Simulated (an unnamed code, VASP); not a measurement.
# Al2Ru in VASP and in the unnamed code

```
Al Ru
1.0
    -1.57815    1.57815    4.24561
     1.57815   -1.57815    4.24561
     1.57815    1.57815   -4.24561
Al Ru
2 1
Direct
  0.65928 0.65928 0.00000
  0.34072 0.34072 0.00000
  0.00000 0.00000 0.00000
```

Alike in both runs: functional PBE; k mesh 18 × 18 × 18; occupations gaussian, width 0.1 eV; no spin polarisation.

The unnamed code relaxed the structure, and its values are those at the end. VASP's run is a single point on that final structure, the one shown.

```csv
,VASP,unnamed code
version,VASP 6.6.1,unnamed code
potentials or method,"VASP PAW PBE potentials, release 64 (Al, Ru_pv)","scalar-relativistic, plane waves, PAW"
plane-wave cutoff (eV),520,420
valence electrons in the cell,20,22
```

```csv
,VASP,unnamed code,unnamed code less VASP
gap on the k mesh at the Fermi level (eV),none,none,-
pressure (GPa),-1.1,-1.0,+0.05
```

A gap of «none» marks a metal or a gap that the smearing closes. The two sets of potentials don't hold the same shells in valence.
